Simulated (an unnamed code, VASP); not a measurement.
**One calculation of ZrB, two programs**

The input INCAR:

```
PREC = Accurate ; ENCUT = 520
EDIFF = 1E-6 ; ISMEAR = 0
SIGMA = 0.1 ; LREAL = False
LASPH = True ; NELM = 80
ALGO = Normal ; ISIF = 2
LWAVE = False ; LCHARG = False
GGA = PS ; NBANDS = 14
```

The input KPOINTS:

```
regular mesh
0
Gamma
  14 14 14
```

File POSCAR:

```
ZrB
1.0
    0.0000000000      2.4787833355      2.4787833355
    2.4787833355      0.0000000000      2.4787833355
    2.4787833355      2.4787833355      0.0000000000
Zr B
1 1
Direct
    0.0000000000      0.0000000000      0.0000000000
    0.5000000000      0.5000000000      0.5000000000
```

Input for the unnamed code:

```yaml
crystal:
  lattice:
    - [0.0, 2.4787833355, 2.4787833355]
    - [2.4787833355, 0.0, 2.4787833355]
    - [2.4787833355, 2.4787833355, 0.0]
  atoms:
    - { symbol: Zr, position: [0.0, 0.0, 0.0] }
    - { symbol: B, position: [0.5, 0.5, 0.5] }
basis:
  ecutwfc: 420
kpoints:
  mp_grid: { grid: [14, 14, 14] }
hamiltonian:
  xc: pbesol
scf:
  occupations: { method: gaussian, width: 0.1 }
output:
  forces: true
  stress: true
  eigenvalues: true
  write_density: true
  write_potential: true
  elf: true
  volumetric_format: npy
```

Alike in both runs: task single point; functional PBEsol; k mesh 14 × 14 × 14; occupations gaussian, width 0.1 eV; no spin polarisation.

|  | VASP | unnamed code |
| --- | --- | --- |
| version | VASP 6.6.1 | unnamed code |
| potentials or method | VASP PAW PBE potentials, release 64 (Zr_sv, B) | scalar-relativistic, plane waves, PAW |
| plane-wave cutoff (eV) | 520 | 420 |
| valence electrons in the cell | 15 | 15 |

The unnamed code gave:

| Item | Value |
| --- | --- |
| gap on the k mesh at the Fermi level (eV) | none |
| pressure (GPa) | -8.8 |

What did VASP give for the same quantities?

gap on the k mesh at the Fermi level (eV): none; pressure (GPa): -8.6.

A gap of «none» marks a metal or a gap that the smearing closes. With one functional, cell and mesh, what is left measures potentials, basis and numerics.

Caveats: the PAW data sets were made with another functional, which shifts forces and pressure a little (VASP).

Cost of the runs:

|  | unnamed code | VASP |
| --- | --- | --- |
| wall time | 2.8 s | not given |
| run on | 1 thread | 1 core |
| processor | Arm Neoverse V1 | Intel Xeon Platinum 8488C (Sapphire Rapids) |
| launch command | `dft run input.yaml --threads 1 --pin off --max-ram 2560MiB --backend cpu --events-out ev --progress --plain --runs-dir out` | `mpirun -np 1 vasp_std > vasp.out` |

Each run was timed once on a host shared with other jobs, which can slow it. A run may also have computed things that aren't shown. The unnamed code was a development build. These times show the scale of the cost.
